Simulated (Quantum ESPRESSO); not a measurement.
Runs of Quantum ESPRESSO 7.5 on SbAs. Symmetry: R3m, No. 160, trigonal system. The conventional cell has a = 4.065 Å, b = 4.065 Å, c = 11.150 Å, α = 90.00°, β = 90.00°, γ = 120.00°. Sb (site symmetry 3m) is surrounded by 3 As at 2.73 Å. Around As (site symmetry 3m) lie 3 Sb at 2.73 Å. The cell is a database's computed one.

| task | level | potentials or basis | cell | k mesh | cutoff (eV) | smearing | form of the LDA correlation | k mesh for the Wannier functions | gap on the mesh (eV) | pressure (GPa) | V0 of scaled cells (Å³/atom) | B0 (GPa) | largest force (eV/Å) |
| --- | --- | --- | --- | --- | --- | --- | --- | --- | --- | --- | --- | --- | --- |
| band structure | LDA | GBRV 1.5 LDA | as given | 8 × 8 × 8 | 612 | fermi-dirac 0.05 eV | PZ81 | - | none | -3.0 | - | - | 0.03 |
| Wannier functions | PBEsol | GBRV 1.5 PBEsol | as given | 6 × 6 × 6 | 612 | fermi-dirac 0.05 eV | - | 5 × 5 × 5 | none | (a) | - | - | 0.08 |
| band structure | LDA | PseudoDojo 0.4.1 SR LDA standard | as given | 8 × 8 × 8 | 1143 | fermi-dirac 0.05 eV | PW92 | - | none | -3.0 | - | - | 0.01 |
| phonons | LDA | GBRV 1.5 LDA | relaxed | 8 × 8 × 8 | 612 | cold 0.136 eV | PZ81 | - | none | 0.0 | - | - | - |
| phonons | PBEsol | GBRV 1.5 PBEsol | relaxed | 8 × 8 × 8 | 612 | cold 0.2 eV | - | - | none | 0.0 | - | - | - |
| phonons | LDA | JTH 2.0 LDA | relaxed | 8 × 8 × 8 | 490 | cold 0.2 eV | PW92 | - | none | 0.0 | - | - | - |
| equation of state | PBEsol | GBRV 1.5 PBEsol | as given | 8 × 8 × 8 | 612 | fermi-dirac 0.05 eV | - | - | - | - | 25.96 | 66 | - |
| equation of state | LDA | PseudoDojo 0.4.1 SR LDA standard | as given | 8 × 8 × 8 | 1143 | fermi-dirac 0.05 eV | PW92 | - | - | - | 25.35 | (b) | - |

Alike in all rows: no spin polarisation.

Task: Fill in the values left out.

Result: (a) -1.8; (b) 69.

Caveats: the layers were relaxed without a dispersion term, so their spacing and the soft interlayer modes are unreliable (some runs); the cell was scaled at fixed shape and fractional positions, which overstates the stiffness of a crystal with free parameters, most of all of layers and chains (some runs); the cutoff is low for these files, which shifts pressure and relaxed volume (some runs).

A k mesh can miss the band edges, and the runs leave out spin-orbit coupling on As, Sb.

A gap of «none» marks a metal or a gap under the smearing width.

Not every run made on this cell is shown here.

Run times: 8 timed runs behind this took 44 s to 36 min of wall time each (median 7.9 min), on 1 to 2 threads or MPI ranks of various Arm Neoverse and Intel Xeon processors. Of these: LDA band structure (2 runs, 2 atoms), 44 s to 2.1 min each on 1 to 2 threads or MPI ranks; PBEsol equation of state (2 atoms), 2.4 min on 2 MPI ranks; LDA equation of state (2 atoms), 11 min on one thread; LDA phonon run (2 runs), 18 to 19 min each on one thread; PBEsol phonon run, 36 min on one thread. This isn't a like-for-like benchmark. The hosts were shared, so the times are rough.
